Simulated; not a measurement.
The system is MnPd.

```
Pd Mn
1.0
     3.11013    0.00000    0.00000
     0.00000    3.11013    0.00000
     0.00000    0.00000    3.11013
Pd Mn
1 1
Cartesian
  1.5551 1.5551 1.5551
  0.0000 0.0000 0.0000
```

The cell comes from a database or a generator and needn't be the stable form of this composition.

```yaml
Program: an electronic-structure code
Task: relaxation of cell and atoms
Functional: PBE
Dispersion: D3(BJ)
Potentials_or_basis: built-in PAW
Cutoff: "420 eV (not typed: the program's choice for these potentials)"
k_mesh: 9 × 9 × 9
Occupations: fermi-dirac, width 0.05 eV
Spin: collinear spin, ferromagnetic start
Starting_moments: "[0.0, 4.0] μB"
```

At the start: volume 15.04 Å³/atom.

Question: Where does the relaxation end?

Answer: It ends after 5 steps and the volume is 14.63 Å³/atom (-2.7 %); space group Pm-3m (No. 221, to 0.05 Å); moment 4.32 μB per cell.

The path:
```tsv
step	energy change (eV)	largest force (eV/Å)	volume (Å³)
1	0.0000	0.0000	30.08
2	-0.0091	0.0000	28.99
3	-0.0102	0.0000	29.28
4	-0.0102	0.0000	29.26
5	-0.0099	0.0000	29.26
```

Final structure:
```cif
data_structure
_symmetry_space_group_name_H-M 'P 1'
_symmetry_Int_Tables_number 1
_cell_length_a 3.0816
_cell_length_b 3.0816
_cell_length_c 3.0816
_cell_angle_alpha 90.000
_cell_angle_beta 90.000
_cell_angle_gamma 90.000
_cell_volume 29.26
loop_
_atom_site_label
_atom_site_type_symbol
_atom_site_fract_x
_atom_site_fract_y
_atom_site_fract_z
_atom_site_occupancy
Pd1 Pd 0.50000 0.50000 0.50000 1
Mn1 Mn 0.00000 0.00000 0.00000 1
```

Caveat: the plane-wave basis is chosen anew once the cell has moved, so the energies of steps on either side of that aren't comparable; pairwise dispersion overbinds metals, which lowers pressure and volume.

The PBE+D3(BJ) cell relaxation behind this (2 atoms in its input) took 11 s of wall time on 2 threads of Arm Neoverse V1, with a peak memory of 0.33 GiB. The command was `dft run input.yaml --threads 2 --pin off --max-ram 5632MiB --backend cpu --events-out ev --progress --plain --runs-dir out`. The host was shared, and the program was a development build.
